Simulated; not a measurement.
The system is NbIr.

```xyz
2
Lattice="2.8503 0.0000 0.0000 0.0000 2.8503 0.0000 0.0000 0.0000 3.8610" Properties=species:S:1:pos:R:3 pbc="T T T"
Ir    0.0000    0.0000    0.0000
Nb    1.4252    1.4252    1.9305
```

| Quantity | Value |
| --- | --- |
| Program | unnamed code |
| Task | relaxation of cell and atoms |
| Functional | PBE |
| Potentials or basis | all-electron LAPW, scalar-relativistic |
| Basis error allowed | 0.002 eV/atom |
| k mesh | 7 × 7 × 6 |
| Occupations | fermi-dirac, width 0.05 eV |
| Spin | no spin polarisation |

At the start: volume 15.68 Å³/atom.

Question: Where does the relaxation end?

Answer: Over 4 steps the energy falls by 8.3 meV/atom and the volume is 16.08 Å³/atom (+2.5 %); space group P4/mmm (No. 123, to 0.05 Å).

Step by step:
| step | energy change (eV) | largest force (eV/Å) | volume (Å³) |
| --- | --- | --- | --- |
| 1 | 0.0000 | 0.0000 | 31.37 |
| 2 | -0.0163 | 0.0000 | 32.24 |
| 3 | -0.0165 | 0.0000 | 32.17 |
| 4 | -0.0165 | 0.0000 | 32.17 |

Final structure:
```
CELL_PARAMETERS angstrom
2.87968 0.00000 0.00000
0.00000 2.87968 0.00000
0.00000 0.00000 3.87919
ATOMIC_POSITIONS crystal
Ir 0.00000 0.00000 0.00000
Nb 0.50000 0.50000 0.50000
```

Caveat: the k mesh is thin for a metal, which can move the energy by tens of meV per atom.

The PBE cell relaxation behind this (2 atoms in its input) took 1.7 min of wall time on one thread of AMD EPYC (Zen 3), with a peak memory of 0.38 GiB. Command: `dft run input.yaml --threads 1 --pin off --max-ram 3072MiB --backend cpu --events-out ev --progress --plain --runs-dir out`. The host was shared with other jobs. The program was a development build.
